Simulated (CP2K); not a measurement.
A run of CP2K 2026.2 is set up as follows.

Contents of co_scf.inp:

```
&GLOBAL
  PROJECT co_scf
  RUN_TYPE ENERGY_FORCE
  PRINT_LEVEL LOW
&END GLOBAL
&FORCE_EVAL
  METHOD QS
  STRESS_TENSOR ANALYTICAL
  &DFT
    BASIS_SET_FILE_NAME BASIS_MOLOPT_UZH
    POTENTIAL_FILE_NAME POTENTIAL_UZH
    UKS T
    MULTIPLICITY 5
    &MGRID
      CUTOFF 850
      REL_CUTOFF 60
      NGRIDS 4
    &END MGRID
    &QS
      METHOD GPW
      EPS_DEFAULT 1.0E-10
    &END QS
    &KPOINTS
      SCHEME MONKHORST-PACK 12 12 7
      GAMMA_CENTERED T
      SYMMETRY T
      SYMMETRY_BACKEND SPGLIB
    &END KPOINTS
    &SCF
      SCF_GUESS ATOMIC
      EPS_SCF 1.0E-6
      MAX_SCF 150
      ADDED_MOS 16 20
      CHOLESKY OFF
      EPS_EIGVAL 1.0E-7
      &DIAGONALIZATION ON
        ALGORITHM STANDARD
      &END DIAGONALIZATION
      &MIXING ON
        METHOD BROYDEN_MIXING
        ALPHA 0.2
        BETA 1.5
        NBUFFER 10
      &END MIXING
      &SMEAR ON
        METHOD FERMI_DIRAC
        ELECTRONIC_TEMPERATURE [K] 580.226
      &END SMEAR
    &END SCF
    &XC
      &XC_FUNCTIONAL
        &GGA_X_PBE
        &END GGA_X_PBE
        &GGA_C_PBE
        &END GGA_C_PBE
      &END XC_FUNCTIONAL
    &END XC
    &PRINT
      &KPOINTS ON
      &END KPOINTS
      &MULLIKEN ON
      &END MULLIKEN
      &MO ON
        ENERGIES T
        OCCUPATION_NUMBERS T
        &EACH
          QS_SCF 0
        &END EACH
        ADD_LAST NUMERIC
      &END MO
      &LOWDIN ON
      &END LOWDIN
      &HIRSHFELD ON
        SHAPE_FUNCTION DENSITY
      &END HIRSHFELD
      &E_DENSITY_CUBE ON
        STRIDE 2
      &END E_DENSITY_CUBE
      &V_HARTREE_CUBE ON
        STRIDE 2
      &END V_HARTREE_CUBE
      &ELF_CUBE ON
        STRIDE 2
      &END ELF_CUBE
    &END PRINT
  &END DFT
  &SUBSYS
    &CELL
      A 2.4719999032 0.0000000000 0.0000000000
      B -1.2359999516 2.1408147143 0.0000000000
      C 0.0000000000 0.0000000000 4.0211440800
      PERIODIC XYZ
    &END CELL
    &COORD
      SCALED
      Co  0.6648460000 0.3127030000 0.7427330000
      Co  0.3433360000 0.6528870000 0.2401120000
    &END COORD
    &KIND Co
      BASIS_SET TZVP-MOLOPT-PBE-GTH-q17
      POTENTIAL GTH-PBE-q17
      MAGNETIZATION 2.0
    &END KIND
    &PRINT
      &ATOMIC_COORDINATES ON
      &END ATOMIC_COORDINATES
      &CELL ON
      &END CELL
      &SYMMETRY ON
      &END SYMMETRY
    &END PRINT
  &END SUBSYS
  &PRINT
    &FORCES ON
    &END FORCES
    &STRESS_TENSOR ON
    &END STRESS_TENSOR
  &END PRINT
&END FORCE_EVAL
```

Potentials or basis: POTENTIAL_UZH Co GTH-PBE-q17; TZVP-MOLOPT-PBE-GTH basis.

Run with:

```console
$ OMP_NUM_THREADS=1 cp2k.psmp -i co_scf.inp -o co_scf.out
```

Problem. Estimate the largest force.

Solution. 0.094 eV/Å.

Problem. Predict the pressure.

Solution. 6.6 GPa.

Forces on the atoms (eV/Å):
```
Co   0.050  0.031 -0.061
Co  -0.049 -0.035  0.072
```

Caveat: the basis of atomic orbitals isn't converged, which shifts pressures, moduli and gaps.

Run time: the PBE single point behind this (2 atoms in its input) took 7.1 min of wall time on one thread of Arm Neoverse V1. The host was shared with other jobs, which can slow a run.
